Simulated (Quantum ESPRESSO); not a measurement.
# AlAs (F-43m) in Quantum ESPRESSO: settings compared, part 4 of 5

Quantum ESPRESSO 7.5. The steps go on from the part before.

## (5) Wannier functions, PBEsol

Contents of pw.in:

```
&CONTROL
  calculation = 'scf'
  prefix = 'pwscf'
  outdir = './tmp'
  pseudo_dir = './pseudo'
  tprnfor = .true.
  tstress = .true.
  disk_io = 'low'
/
&SYSTEM
  ibrav = 0
  nat = 2
  ntyp = 2
  ecutwfc = 84
  nbnd = 15
  occupations = 'smearing'
  smearing = 'fd'
  degauss = 0.00367493
/
&ELECTRONS
  conv_thr = 4d-10
  electron_maxstep = 120
  mixing_beta = 0.5
/
ATOMIC_SPECIES
As    74.9216 As.upf
Al    26.9815 Al.upf
CELL_PARAMETERS angstrom
   0.0000000000    2.8304000000    2.8304000000
   2.8304000000    0.0000000000    2.8304000000
   2.8304000000    2.8304000000    0.0000000000
ATOMIC_POSITIONS crystal
As     0.7500000000    0.7500000000    0.7500000000
Al     0.0000000000    0.0000000000    0.0000000000
K_POINTS automatic
6 6 6 0 0 0
```

Contents of nscf.in:

```
&CONTROL
  calculation = 'nscf'
  prefix = 'pwscf'
  outdir = './tmp'
  pseudo_dir = './pseudo'
  disk_io = 'low'
/
&SYSTEM
  ibrav = 0
  nat = 2
  ntyp = 2
  ecutwfc = 84
  nbnd = 21
  occupations = 'smearing'
  smearing = 'fd'
  degauss = 0.00367493
  nosym = .true.
  noinv = .true.
/
&ELECTRONS
  conv_thr = 1d-09
  electron_maxstep = 120
  mixing_beta = 0.5
  diago_full_acc = .true.
/
ATOMIC_SPECIES
As    74.9216 As.upf
Al    26.9815 Al.upf
CELL_PARAMETERS angstrom
   0.0000000000    2.8304000000    2.8304000000
   2.8304000000    0.0000000000    2.8304000000
   2.8304000000    2.8304000000    0.0000000000
ATOMIC_POSITIONS crystal
As     0.7500000000    0.7500000000    0.7500000000
Al     0.0000000000    0.0000000000    0.0000000000
K_POINTS crystal
125
  0.00000000   0.00000000   0.00000000 8.00000000e-03
  0.00000000   0.00000000   0.20000000 8.00000000e-03
  0.00000000   0.00000000   0.40000000 8.00000000e-03
  0.00000000   0.00000000   0.60000000 8.00000000e-03
  0.00000000   0.00000000   0.80000000 8.00000000e-03
  0.00000000   0.20000000   0.00000000 8.00000000e-03
[... 117 lines left out ...]
  0.80000000   0.80000000   0.60000000 8.00000000e-03
  0.80000000   0.80000000   0.80000000 8.00000000e-03
```

Contents of pw2wan.in:

```
&INPUTPP
  prefix = 'pwscf'
  outdir = './tmp'
  seedname = 'w'
  write_mmn = .true.
  write_amn = .true.
/
```

Contents of bands.in:

```
&CONTROL
  calculation = 'bands'
  prefix = 'pwscf'
  outdir = './tmp'
  pseudo_dir = './pseudo'
  disk_io = 'low'
/
&SYSTEM
  ibrav = 0
  nat = 2
  ntyp = 2
  ecutwfc = 84
  nbnd = 21
  occupations = 'smearing'
  smearing = 'fd'
  degauss = 0.00367493
/
&ELECTRONS
  conv_thr = 1d-08
  electron_maxstep = 120
  mixing_beta = 0.5
  diago_full_acc = .true.
/
ATOMIC_SPECIES
As    74.9216 As.upf
Al    26.9815 Al.upf
CELL_PARAMETERS angstrom
   0.0000000000    2.8304000000    2.8304000000
   2.8304000000    0.0000000000    2.8304000000
   2.8304000000    2.8304000000    0.0000000000
ATOMIC_POSITIONS crystal
As     0.7500000000    0.7500000000    0.7500000000
Al     0.0000000000    0.0000000000    0.0000000000
K_POINTS crystal
77
  0.00000000   0.00000000   0.00000000 1
  0.04166700   0.00000000   0.04166700 1
  0.08333300   0.00000000   0.08333300 1
  0.12500000   0.00000000   0.12500000 1
  0.16666700   0.00000000   0.16666700 1
  0.20833300   0.00000000   0.20833300 1
[... 69 lines left out ...]
  0.53125000   0.06250000   0.53125000 1
  0.50000000   0.00000000   0.50000000 1
```

Contents of w.win:

```
num_wann = 8
num_bands = 16
guiding_centres = true
dis_froz_max = 8.73
dis_num_iter = 600
dis_mix_ratio = 0.5
dis_conv_tol = 1.0d-9
num_iter = 0
conv_tol = 1.0d-9
conv_window = 4
num_print_cycles = 40
fermi_energy = 7.0708
bands_plot = true
write_hr = true
mp_grid = 5 5 5
exclude_bands = 1-5
begin projections
As: s;p
Al: s;p
end projections
begin unit_cell_cart
ang
  0.0000000000   2.8304000000   2.8304000000
  2.8304000000   0.0000000000   2.8304000000
  2.8304000000   2.8304000000   0.0000000000
end unit_cell_cart
begin atoms_frac
As   0.7500000000   0.7500000000   0.7500000000
Al   0.0000000000   0.0000000000   0.0000000000
end atoms_frac
begin kpoint_path
G   0.0000000000   0.0000000000   0.0000000000  X   0.5000000000   0.0000000000   0.5000000000
X   0.5000000000   0.0000000000   0.5000000000  W   0.5000000000   0.2500000000   0.7500000000
W   0.5000000000   0.2500000000   0.7500000000  K   0.3750000000   0.3750000000   0.7500000000
K   0.3750000000   0.3750000000   0.7500000000  G   0.0000000000   0.0000000000   0.0000000000
G   0.0000000000   0.0000000000   0.0000000000  L   0.5000000000   0.5000000000   0.5000000000
L   0.5000000000   0.5000000000   0.5000000000  U   0.6250000000   0.2500000000   0.6250000000
U   0.6250000000   0.2500000000   0.6250000000  W   0.5000000000   0.2500000000   0.7500000000
W   0.5000000000   0.2500000000   0.7500000000  L   0.5000000000   0.5000000000   0.5000000000
L   0.5000000000   0.5000000000   0.5000000000  K   0.3750000000   0.3750000000   0.7500000000
U   0.6250000000   0.2500000000   0.6250000000  X   0.5000000000   0.0000000000   0.5000000000
end kpoint_path
bands_num_points = 12
begin kpoints
  0.00000000   0.00000000   0.00000000
  0.00000000   0.00000000   0.20000000
  0.00000000   0.00000000   0.40000000
  0.00000000   0.00000000   0.60000000
  0.00000000   0.00000000   0.80000000
  0.00000000   0.20000000   0.00000000
[... 117 lines left out ...]
  0.80000000   0.80000000   0.60000000
  0.80000000   0.80000000   0.80000000
end kpoints
```

Potentials or basis: PseudoDojo 0.4.1 SR PBEsol standard.

The run is started by

```bash
OMP_NUM_THREADS=1 pw.x -in pw.in > pw.out
OMP_NUM_THREADS=1 pw.x -in nscf.in > nscf.out
wannier90.x -pp w
OMP_NUM_THREADS=1 pw2wannier90.x -in pw2wan.in > pw2wan.out
wannier90.x w
OMP_NUM_THREADS=1 pw.x -in bands.in > bands.out
```

pw.out:

```text
This program is part of the open-source Quantum ESPRESSO suite
     for quantum simulation of materials; please cite
         "P. Giannozzi et al., J. Phys.:Condens. Matter 21 395502 (2009);
         "P. Giannozzi et al., J. Phys.:Condens. Matter 29 465901 (2017);
         "P. Giannozzi et al., J. Chem. Phys. 152 154105 (2020);
     in publications or presentations arising from this work. More details at

     Message from routine setup:
     using ibrav=0 with symmetry is DISCOURAGED, use correct ibrav instead

     G-vector sticks info
     --------------------
     sticks:   dense  smooth     PW     G-vecs:    dense   smooth      PW
     Sum        1333    1333    379                31879    31879    5029

     Using Slab Decomposition

     bravais-lattice index     =            0
     lattice parameter (alat)  =       7.5642  a.u.
     unit-cell volume          =     306.0343 (a.u.)^3
     number of atoms/cell      =            2
     number of atomic types    =            2
     number of electrons       =        18.00
[... 241 lines left out ...]
     4.3633  10.2694  10.9318  13.0737  13.7616  14.7219  17.8367

          k =-0.7071 0.2357 0.0000 (  3980 PWs)   bands (ev):

   -28.0552 -28.0538 -28.0531 -28.0434 -28.0425  -3.4922   1.2147   3.4457
     3.6910   9.4891  10.4730  13.4695  14.1970  16.9262  18.7747

     the Fermi energy is     7.0715 ev

!    total energy              =    -216.56919526 Ry
     estimated scf accuracy    <          7.8E-11 Ry
     smearing contrib. (-TS)   =      -0.00000001 Ry
     internal energy E=F+TS    =    -216.56919525 Ry

     The total energy is F=E-TS. E is the sum of the following terms:
     one-electron contribution =    -135.20077835 Ry
     hartree contribution      =      74.86600449 Ry
     xc contribution           =     -49.19569535 Ry
     ewald contribution        =    -107.03872604 Ry

     convergence has been achieved in  11 iterations

     Forces acting on atoms (cartesian axes, Ry/au):

     atom    1 type  1   force =    -0.00000000   -0.00000000    0.00000000
     atom    2 type  2   force =     0.00000000    0.00000000   -0.00000000

     Total force =     0.000000     Total SCF correction =     0.000000

     Computing stress (Cartesian axis) and pressure

          total   stress  (Ry/bohr**3)                   (kbar)     P=        5.30
   0.00003604   0.00000000   0.00000000            5.30        0.00        0.00
   0.00000000   0.00003604   0.00000000            0.00        5.30        0.00
   0.00000000   0.00000000   0.00003604            0.00        0.00        5.30

=------------------------------------------------------------------------------=
   JOB DONE.
=------------------------------------------------------------------------------=
```

w-pp.out:

```text
b_k Directions (Ang^-1)                          |
 |                           -----------------------                          |
 |            No.           x           y           z                         |
 |            ---        --------------------------------                     |
 |             1         0.221989    0.221989   -0.221989                     |
 |             2         0.221989   -0.221989    0.221989                     |
 |             3        -0.221989    0.221989    0.221989                     |
 |             4         0.221989    0.221989    0.221989                     |
 +----------------------------------------------------------------------------+

 Time to get kmesh              0.040 (sec)
 *============================================================================*
 |                              MEMORY ESTIMATE                               |
 *============================================================================*
 |                        Disentanglement            5.61 Mb                  |
 |                            Wannierise:            3.06 Mb                  |
 |                          plot_wannier:            3.06 Mb                  |
 *----------------------------------------------------------------------------*

 Starting a new Wannier90 calculation ...

 Time to write kmesh            0.050 (sec)

 Exiting... w.nnkp written.
```

Run time: 3.3 min. Hardware: 1 thread of Intel Xeon Platinum 8488C (Sapphire Rapids), shared host; peak memory 0.2 GiB.

What came out:

* Free energy: -2946.5740 eV
* Pressure: 0.5 GPa
* Band gap on the k mesh: 1.32 eV, indirect (least direct gap 1.95 eV)
* Band gap along the path: 1.32 eV, indirect (least direct gap 1.95 eV)
* Total Wannier spread: 16.81 Å² over 8 functions
* RMS miss of the Wannier bands: 0.022 eV

Levels at the corners of the path, in eV from the valence-band top:
```
point  band 6  band 7  band 8  band 9  band 10  band 11  band 12  band 13
    Γ  -11.90    0.00    0.00    0.00     1.95     4.26     4.26     4.26
    X   -9.93   -5.44   -2.19   -2.19     1.32     2.22    10.26    10.26
    W   -9.89   -5.09   -3.21   -2.86     4.24     5.62     5.64     5.99
    K   -9.96   -5.18   -3.45   -1.81     2.14     4.91     8.13     8.25
    Γ  -11.90    0.00    0.00    0.00     1.95     4.26     4.26     4.26
    L  -10.47   -5.60   -0.83   -0.83     2.07     4.64     4.64     7.59
    U   -9.96   -5.18   -3.45   -1.81     2.14     4.91     8.13     8.25
    W   -9.89   -5.09   -3.21   -2.86     4.24     5.62     5.64     5.99
    L  -10.47   -5.60   -0.83   -0.83     2.07     4.64     4.64     7.59
    K   -9.96   -5.18   -3.45   -1.81     2.14     4.91     8.13     8.25
    U   -9.96   -5.18   -3.45   -1.81     2.14     4.91     8.13     8.25
    X   -9.93   -5.44   -2.19   -2.19     1.32     2.22    10.26    10.26
```

Wannier functions:
| function | nearest atom | distance (Å) | spread (Å²) | on-site energy from the reference level (eV) |
| --- | --- | --- | --- | --- |
| 1 | 1 As | 0.00 | 1.47 | -8.51 |
| 2 | 1 As | 0.00 | 2.00 | 0.31 |
| 3 | 1 As | 0.00 | 2.01 | 0.31 |
| 4 | 1 As | 0.00 | 2.00 | 0.31 |
| 5 | 2 Al | 0.00 | 2.06 | -1.13 |
| 6 | 2 Al | 0.00 | 2.43 | 3.10 |
| 7 | 2 Al | 0.00 | 2.42 | 3.11 |
| 8 | 2 Al | 0.00 | 2.42 | 3.11 |

Parts of the spread (Å²): invariant 9.89, diagonal 0.025, off-diagonal 6.89, total 16.81. Against the direct bands the interpolation misses by 22 meV (root mean square) and 84 meV at most, for states up to 1 eV over the reference level.

PBEsol gaps usually lie below the measured ones, often by a third to a half.

(Part 4 of 5 ends here.)
